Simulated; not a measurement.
# Density of states of CaP2Pd2

```cif
data_structure
_symmetry_space_group_name_H-M 'I4/mmm'
_symmetry_Int_Tables_number 139
_cell_length_a 4.1555
_cell_length_b 4.1555
_cell_length_c 9.6707
_cell_angle_alpha 90.000
_cell_angle_beta 90.000
_cell_angle_gamma 90.000
_cell_volume 166.99
loop_
_atom_site_label
_atom_site_type_symbol
_atom_site_symmetry_multiplicity
_atom_site_Wyckoff_symbol
_atom_site_fract_x
_atom_site_fract_y
_atom_site_fract_z
_atom_site_occupancy
Ca1 Ca 2 a 0.00000 0.00000 0.00000 1
P1 P 4 e 0.50000 0.50000 0.11190 1
Pd1 Pd 4 d 0.00000 0.50000 0.25000 1
```

The runs use the primitive cell with vectors (-2.078, 2.078, 4.835), (2.078, -2.078, 4.835), (2.078, 2.078, -4.835) Å, to which the k mesh refers.

The cell is the one relaxed in the Materials Project (mp-6926), not relaxed further here; entries there can be hypothetical.

Spin polarisation is left out, and whether a magnetic state lies lower isn't shown here.

All numbers below come from DFT, r2SCAN, all-electron LAPW, scalar-relativistic.

Settings: a Γ-centred 10×10×10 k mesh, Fermi–Dirac smearing of 0.03 eV, basis error target 1 meV/atom, no spin polarisation.

States per eV and cell, averaged over 0.6 eV, from -7.6 to 4.2 eV, with energies (bin centres) from the Fermi level; empty bins are left out. The partial columns, the largest 4 alone, are projections on Löwdin-orthogonalised atomic shells (those that the program's projection atoms carry: the occupied ones and, for some elements, an empty d or f shell; other empty shells have no column), summed over atoms of an element. Weights on diffuse s and p shells depend on that basis and aren't pure angular character.

| E (eV) | total | Pd 4d | P 3p | P 3s | Ca 4s |
| --- | --- | --- | --- | --- | --- |
| -7.4 | 0.30 | 0.08 | 0.19 | 0.00 | 0.01 |
| -6.8 | 2.44 | 0.69 | 1.54 | 0.01 | 0.12 |
| -6.2 | 3.60 | 1.36 | 2.03 | 0.02 | 0.10 |
| -5.6 | 3.71 | 1.77 | 1.85 | 0.01 | 0.02 |
| -5.0 | 4.31 | 2.56 | 1.63 | 0.02 | 0.02 |
| -4.4 | 5.53 | 4.32 | 0.96 | 0.08 | 0.06 |
| -3.8 | 6.48 | 5.46 | 0.69 | 0.09 | 0.08 |
| -3.2 | 7.30 | 6.48 | 0.50 | 0.08 | 0.06 |
| -2.6 | 3.00 | 2.56 | 0.29 | 0.04 | 0.03 |
| -2.0 | 2.81 | 1.69 | 0.64 | 0.21 | 0.02 |
| -1.4 | 3.01 | 1.73 | 0.93 | 0.08 | 0.03 |
| -0.8 | 2.42 | 1.20 | 0.87 | 0.08 | 0.04 |
| -0.2 | 2.06 | 0.82 | 0.88 | 0.07 | 0.01 |
| 0.4 | 1.40 | 0.43 | 0.68 | 0.05 | 0.01 |
| 1.0 | 0.97 | 0.24 | 0.50 | 0.02 | 0.00 |
| 1.6 | 0.90 | 0.15 | 0.37 | 0.04 | 0.02 |
| 2.2 | 2.25 | 0.17 | 0.67 | 0.23 | 0.10 |
| 2.8 | 1.91 | 0.12 | 0.35 | 0.18 | 0.20 |
| 3.4 | 2.84 | 0.11 | 0.25 | 0.11 | 0.19 |
| 4.0 | 4.75 | 0.15 | 0.37 | 0.07 | 0.26 |

Problem. Where is the centre of the filled Pd 4d states between -14 eV and the top of the filled states?

Solution. -3.77 eV from the Fermi level.

The run behind this (5 atoms in its input) took 2 min of wall time on 2 threads of Arm Neoverse V2. Command: `dft run input.yaml --threads 2 --pin off --max-ram 6144MiB --backend cpu --events-out ev --progress --plain --runs-dir out`. The host was shared, and the program was a development build.
